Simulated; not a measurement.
# ZrPbO₃: moving Pb off its site

ZrPbO₃, Pm-3m, a = 4.141 Å. The structure is a Materials Project entry; whether it is the stable form wasn't checked. The program: PBEsol, PAW, 420 eV, Γ-centred 8×8×8 mesh on 5 atoms, Gaussian smearing 0.05 eV; no spin polarisation.

```
Zr Pb O
1.0
     4.14129    0.00000    0.00000
     0.00000    4.14129    0.00000
     0.00000    0.00000    4.14129
Zr Pb O
1 1 3
Cartesian
  0.0000 0.0000 0.0000
  2.0706 2.0706 2.0706
  2.0706 0.0000 0.0000
  0.0000 0.0000 2.0706
  0.0000 2.0706 0.0000
```

Atom 2 (Pb) moves by x along the unit vector (0.577, 0.577, 0.577), with its periodic images; all else is held. y is the free energy of the cell over the start, F the force along the path summed over the moved atoms. Symmetry makes y even in x.

| x (Å) | y (meV) | F (eV/Å) |
| --- | --- | --- |
| -0.450 | ? | ? |
| -0.270 | -18.01 | -0.06 |
| -0.090 | -3.03 | -0.06 |
| 0.000 | 0.00 | 0.00 |
| 0.135 | -6.46 | 0.09 |
| 0.180 | -10.58 | 0.09 |
| 0.225 | -14.71 | 0.09 |
| 0.315 | -19.43 | 0.00 |
| 0.360 | -17.74 | -0.08 |
| 0.405 | -11.53 | -0.20 |

Q: Fit y = c2 x² + c4 x⁴ to the energies of the other rows, give the force constant, and predict energy and force of the missing row.

A: Least squares on the rows shown. y = −388.66 x² + 1941.6 x⁴. The force constant is 2 c2 = -0.777 eV/Å², negative: the site is a maximum along this line (for all images moving together, not for a lone atom). The force −dy/dx at the missing row is 0.36 eV/Å (computed 0.35). At x = -0.450 the fit asked for gives 0.91 meV. The run gave 0.80 meV, so the fit is 0.11 meV too high, a small miss on the scale of the series.

Spin–orbit coupling is left out, which can shift energies with elements as heavy as these.

Symmetry holds off the tilts and polar distortions that many cubic perovskites undergo.

Cost: 10 of the runs behind this (PBEsol single point; inputs of 5 atoms) took 6.5 to 24 s of wall time each (median 19 s), on 1 to 2 threads of Intel Xeon at 2.5 GHz (Skylake/Cascade Lake). Launch command of the longest: `dft run input.yaml --threads 1 --pin off --max-ram 2560MiB --backend cpu --events-out ev --progress --plain --runs-dir out`. The hosts were shared, and the program was a development build.
